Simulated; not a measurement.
Start of a relaxation, 1 RuO4 a cell, flat, over a bridge Nb-Nb site (Nb, Im-3m (No. 229), (1 1 0) face):

```yaml
crystal:
  lattice:
    - [5.65815, 0.00000, 0.00000]
    - [-1.88605, 5.33456, 0.00000]
    - [0.00000, 0.00000, 24.59436]
  atoms:
    - { symbol: Nb, position: [0.25000, 0.25000, 0.32528] }
    - { symbol: Nb, position: [0.25000, 0.75000, 0.32528] }
    - { symbol: Nb, position: [0.75000, 0.25000, 0.32528] }
    - { symbol: Nb, position: [0.75000, 0.75000, 0.32528] }
    - { symbol: Nb, position: [0.50000, 0.50000, 0.41843] }
    - { symbol: Nb, position: [0.50000, 0.00000, 0.41843] }
    - { symbol: Nb, position: [0.00000, 0.50000, 0.41843] }
    - { symbol: Nb, position: [0.00000, 0.00000, 0.41843] }
    - { symbol: Nb, position: [0.75000, 0.75000, 0.51158] }
    - { symbol: Nb, position: [0.75000, 0.25000, 0.51158] }
    - { symbol: Nb, position: [0.25000, 0.75000, 0.51158] }
    - { symbol: Nb, position: [0.25000, 0.25000, 0.51158] }
    - { symbol: Ru, position: [0.18578, 0.73573, 0.68183] }
    - { symbol: O, position: [0.00000, 0.50000, 0.64169] }
    - { symbol: O, position: [0.37015, 0.62204, 0.72197] }
    - { symbol: O, position: [0.00143, 0.84945, 0.72197] }
    - { symbol: O, position: [0.37156, 0.97148, 0.64169] }
```

All numbers below come from DFT PBE+D3(BJ), scalar-relativistic, plane waves, PAW. Settings: cutoff 420 eV, Γ-centred mesh 4×4×1 on the computed 17-atom cell, Gaussian smearing of 0.10 eV; no spin polarisation. A dipole correction removes the field between periodic images along c.

Atoms 1, 2, 3, 4 (counted from 1) are held. The cell is fixed. Force threshold 0.04 eV/Å.

```
step E − E_final (eV) largest force (eV/Å)
   1             8.088                 1.812
   2             7.900                 1.178
   3             7.701                 1.089
   4             7.414                 1.536
   5             6.911                 1.787
   6             6.146                 1.504
   7             5.457                 2.064
   8             4.875                 1.778
   9             4.484                 0.852
  10             4.161                 1.386
  11             3.765                 0.881
  12             3.494                 0.576
  13             3.250                 0.659
  14             3.018                 0.638
  15             2.765                 0.911
  16             2.580                 0.578
  17             2.445                 0.544
  18             2.304                 0.658
  19             2.122                 0.840
  20             1.887                 0.923
  21             1.640                 0.759
  22             1.354                 0.869
  23             1.011                 1.022
  24             0.629                 0.839
  25             0.325                 1.366
  26             0.182                 0.814
  27             0.242                 1.377
  28             0.126                 0.586
  29             0.102                 0.114
  30             0.118                 0.323
```

Q: What is the final structure?

A:
```yaml
crystal:
  lattice:
    - [5.65815, 0.00000, 0.00000]
    - [-1.88605, 5.33456, 0.00000]
    - [0.00000, 0.00000, 24.59436]
  atoms:
    - { symbol: Nb, position: [0.25000, 0.25000, 0.32528] }
    - { symbol: Nb, position: [0.25000, 0.75000, 0.32528] }
    - { symbol: Nb, position: [0.75000, 0.25000, 0.32528] }
    - { symbol: Nb, position: [0.75000, 0.75000, 0.32528] }
    - { symbol: Nb, position: [0.49961, 0.50034, 0.41729] }
    - { symbol: Nb, position: [0.50424, 0.00370, 0.41634] }
    - { symbol: Nb, position: [0.99625, 0.49571, 0.41633] }
    - { symbol: Nb, position: [0.99971, 0.00023, 0.41683] }
    - { symbol: Nb, position: [0.74948, 0.74489, 0.51370] }
    - { symbol: Nb, position: [0.75522, 0.24477, 0.51643] }
    - { symbol: Nb, position: [0.24936, 0.75061, 0.50684] }
    - { symbol: Nb, position: [0.25505, 0.25045, 0.51370] }
    - { symbol: Ru, position: [0.25421, 0.74560, 0.61962] }
    - { symbol: O, position: [0.95734, 0.58266, 0.56570] }
    - { symbol: O, position: [0.42420, 0.57576, 0.56393] }
    - { symbol: O, position: [0.23542, 0.76389, 0.68671] }
    - { symbol: O, position: [0.41722, 0.04255, 0.56572] }
```

The end is the local minimum or symmetric point that this start leads to. The slab is only 4.6 Å thick, so the energy isn't converged with thickness.

Spin polarisation was left out, and a magnetic state may lie lower. An atom lies near a switch of its D3 coefficient C6 between reference coordination numbers, so the dispersion energy changes steeply there and can make or shift the minimum.

Cost: 1 run of about 83 core-minutes, on Arm Neoverse V1 (shared hosts).